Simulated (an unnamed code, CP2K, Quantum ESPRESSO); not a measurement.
**LaBi: bulk modulus by level of theory**

**What was measured.** The bulk modulus of LaBi (Fm-3m) is reported as 52 GPa (arxiv:1607.03560). The runs below try to reproduce it.

Symmetry: Fm-3m, No. 225, cubic system. The conventional cell has a = 6.565 Å, b = 6.565 Å, c = 6.565 Å, α = 90.00°, β = 90.00°, γ = 90.00°. Around Bi (site symmetry m-3m) lie 6 La at 3.28 Å. La (site symmetry m-3m) is surrounded by 6 Bi at 3.28 Å.

| rung | level | program and potentials | cutoff (eV) | k mesh | smearing | core time | chip | bulk modulus (GPa) | miss | notes |
| --- | --- | --- | --- | --- | --- | --- | --- | --- | --- | --- |
| LDA | LDA | unnamed code, all-electron LAPW, scalar-relativistic | - | 7 × 7 × 7 | fermi-dirac 0.05 | 50 s | Arm Neoverse V2 | 56.8 | +9.2 % | - |
| GGA | PBEsol | unnamed code, all-electron LAPW, scalar-relativistic | - | 7 × 7 × 7 | fermi-dirac 0.05 | 50 s | Arm Neoverse V2 | 52.9 | +1.7 % | - |
| GGA | PBEsol | Quantum ESPRESSO, PseudoDojo 0.4.1 SR PBEsol standard | 1497 | 7 × 7 × 7 | fermi-dirac 0.05 | - | AMD EPYC 9R45 Zen 5 | 53.0 | +1.9 % | - |
| LDA | LDA | CP2K, GTH_POTENTIALS Bi GTH-PADE-q5, La GTH-PADE-q11; TZVP-MOLOPT-PBE-GTH, TZVP-MOLOPT-SR-GTH basis | - | 7 × 7 × 7 | fermi-dirac 0.05 | - | Arm Neoverse V2 | 58.0 | +11.5 % | atomic basis |
| meta-GGA | r2SCAN | CP2K, POTENTIAL_UZH Bi GTH-SCAN-q5, La GTH-SCAN-q11; TZVP-MOLOPT-SCAN-GTH, TZVP-MOLOPT-SR-GTH basis | - | 7 × 7 × 7 | fermi-dirac 0.01 | - | Arm Neoverse V2 | 51.0 | -1.9 % | atomic basis |

Times are single runs on shared hosts, so they are rough; meshes, cutoffs and the tasks' sizes weigh on the time. Task: equation of state. All rows: no spin polarisation. Smearing widths are in eV. The cell comes from a database and isn't always the measured one. For a metal such meshes aren't converged. Meshes are those of the run's cell of 2 atoms unless a note names another. Misses use the values as printed. Runs on faulty files, with rough fits or with known faults for this quantity aren't shown. PBE isn't shown for this crystal. No row holds spin-orbit coupling.

By rung: LDA 56.8; GGA 52.9 to 53.0; LDA in atomic bases 58.0; meta-GGA in atomic bases 51.0 (GPa). Measured: 52 GPa (arxiv:1607.03560). Closest, coarse meshes and atomic bases left aside, is PBEsol with the unnamed code, all-electron LAPW, scalar-relativistic (+1.7 %). The runs are for a static lattice, while measurements hold temperature and zero-point motion.

The version of Quantum ESPRESSO was 7.5.
